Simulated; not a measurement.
# YbZn: a single-point run

Aim: a sound single-point run of YbZn. The structure is shown as the input types it.

Method: DFT, PBE, PAW with the program's default frozen-core files, scalar-relativistic.

## 1. The starting structure

Symmetry: Pm-3m, No. 221, cubic system. Conventional cell: a = 6.858 Å, b = 6.858 Å, c = 6.858 Å, α = 90.00°, β = 90.00°, γ = 90.00°.

As a file:

```cif
data_structure
_symmetry_space_group_name_H-M 'Pm-3m'
_symmetry_Int_Tables_number 221
_cell_length_a 6.8578
_cell_length_b 6.8578
_cell_length_c 6.8578
_cell_angle_alpha 90.000
_cell_angle_beta 90.000
_cell_angle_gamma 90.000
_cell_volume 322.52
loop_
_atom_site_label
_atom_site_type_symbol
_atom_site_symmetry_multiplicity
_atom_site_Wyckoff_symbol
_atom_site_fract_x
_atom_site_fract_y
_atom_site_fract_z
_atom_site_occupancy
Yb1 Yb 1 a 0.00000 0.00000 0.00000 1
Zn1 Zn 1 b 0.50000 0.50000 0.50000 1
```

## 2. The run

input.yaml reads:

```yaml
crystal:
  lattice:
    - [6.85781602, 0.0, 0.0]
    - [0.0, 6.85781602, 0.0]
    - [0.0, 0.0, 6.85781602]
  atoms:
    - { symbol: Yb, position: [0.0, 0.0, 0.0] }
    - { symbol: Zn, position: [0.5, 0.5, 0.5] }
kpoints:
  mp_grid: { grid: [11, 11, 11] }
  band_path:
    path:
      - [0.0, 0.0, 0.0]
      - [0.0, 0.5, 0.0]
      - [0.5, 0.5, 0.0]
      - [0.0, 0.0, 0.0]
      - [0.5, 0.5, 0.5]
      - [0.0, 0.5, 0.0]
      - [0.5, 0.5, 0.5]
      - [0.5, 0.5, 0.0]
    npoints: 14
scf:
  occupations: { method: fermi_dirac, width: 0.05 }
  max_iter: 100
hamiltonian:
  xc: pbe
  pseudopotentials: { kind: paw }
output:
  forces: true
  stress: true
  eigenvalues: true
  efg: { contact_densities: true }
  populations: true
```

Command:

```console
$ dft run input.yaml --threads 1 --pin off --max-ram 3072MiB --backend cpu --events-out ev --progress --plain --runs-dir out
```

**Question.** How will this run end, and is anything wrong with its input?

The program finished normally, with warnings (gradients without spin orbit). That alone doesn't make the input a sound one.

All or some distances are much too long for bonding. The shortest distance in the input is 5.94 Å, between atoms 1 (Yb) and 2 (Zn).

The cure: start from sensible bond lengths.

Time and hardware: of two timed runs behind this (inputs of 2 atoms), the shorter needed 6.1 s of wall time and the longer 49 s, on one thread of Arm Neoverse V1. The hosts were shared, so the times are rough. The program was a development build.
